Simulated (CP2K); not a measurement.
**AgI under changes of volume**

One of the cells (29.346 Å³/atom); the others are scaled copies at fixed shape and fractional positions:

```xyz
2
Lattice="4.3621 0.0000 0.0000 2.1811 3.7777 0.0000 2.1811 1.2592 3.5617" Properties=species:S:1:pos:R:3 pbc="T T T"
I     4.3621    2.5185    1.7808
Ag    0.0000    0.0000    0.0000
```


* Program: CP2K 2026.2
* Functional: PBE
* Potentials or basis: POTENTIAL_UZH I GTH-PBE-q7, Ag GTH-PBE-q11; TZVP-MOLOPT-PBE-GTH basis
* Density cutoff: 6123 eV
* k mesh: 8 × 8 × 8
* Occupations: fermi-dirac, width 0.05 eV
* Spin: no spin polarisation

```csv
volume (Å³/atom),energy over the lowest point (meV/atom),pressure (GPa),gap on the mesh (eV)
27.586,?,?,?
28.173,7.61,1.9,0.65
28.759,2.33,1.0,0.70
29.346,0.00,0.3,0.75
29.933,0.27,-0.4,0.80
30.520,2.82,-1.0,0.85
31.107,7.39,-1.5,0.90
```

Problem. What does the run at 27.586 Å³/atom give?

Solution. Energy over the lowest point 16.24 meV/atom; pressure 2.9 GPa; gap on the mesh 0.59 eV.

Worked out: A Birch-Murnaghan fit of order 3 (a polynomial in V^(-2/3)) to the other rows has its minimum at 29.57 Å³/atom with B0 = V·E''(V) = 34 GPa and B' = 5.5. It gives 16.25 meV/atom at 27.586 Å³/atom, against the run's 16.24, and -dE/dV = 2.9 GPa, against 2.9. A straight line through the other rows of the gap, of slope 2.52 eV per unit of ln V, extrapolates to 0.60 eV, against the run's 0.59.

Energies are extrapolated to zero smearing.

Caveats: spin-orbit coupling is left out, which moves the levels of the heavy elements; the basis of atomic orbitals isn't converged, which shifts pressures, moduli and gaps.

A mesh can miss the band edges.

Timing: 7 timed runs behind this (PBE single point; inputs of 2 atoms) took 34 to 49 s of wall time each (median 47 s), on one thread of Arm Neoverse V1. Launch command: `OMP_NUM_THREADS=1 cp2k.psmp -i agi_eos.inp -o agi_eos.out`. The hosts were shared, so the times are rough.
